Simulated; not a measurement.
Space group P3_121 (No. 152). a = 5.020 Å, b = 5.020 Å, c = 5.509 Å, α = 90.00°, β = 90.00°, γ = 120.00°
| atom | site | symmetry | x | y | z |
| --- | --- | --- | --- | --- | --- |
| Si | 3a | .2. | 0.5235 | 0.5235 | 0.0000 |
| O | 6c | 1 | 0.2558 | 0.4145 | 0.7946 |

Equation of state of this SiO2 structure (not necessarily the ground state), with shape and atoms relaxed at each volume where symmetry leaves them free. Method: DFT PBE, scalar-relativistic, plane waves, PAW.

Settings: cutoff 420 eV, Γ-centred mesh 6×6×4 on the computed 9-atom cell, Gaussian smearing of 0.02 eV; no spin polarisation.

| V (Å³/atom) | E − E(largest V) (meV/atom) | P (GPa) | gap on mesh (eV) |
| --- | --- | --- | --- |
| 11.757 | 8.84 | 5.75 | 6.05 |
| 12.158 | -3.17 | 3.89 | 5.94 |
| 12.559 | -10.89 | 2.36 | 5.85 |
| 12.959 | -15.19 | 1.09 | 5.76 |
| 13.360 | -16.58 | 0.03 | 5.68 |
| 13.761 | -15.51 | -0.85 | 5.59 |
| 14.162 | -12.55 | -1.64 | 5.49 |
| 14.696 | 0.00 | -5.99 | 5.26 |

Problem. Does one Birch–Murnaghan curve describe these points?

Solution. Not well: the fit leaves 0.64 meV/atom rms, which suggests a change of structure or state along the series.

Wall time of the runs with 9 atoms in the input, where recorded: PBE cell relaxation, 42 s on 2 threads of Arm Neoverse V2; PBE fixed-volume relaxation (7 runs), 31 to 58 s each on 2 threads of AMD EPYC (Zen 3). The times give a sense of scale, and aren't a controlled comparison. The hosts were shared with other jobs. The program was a development build.
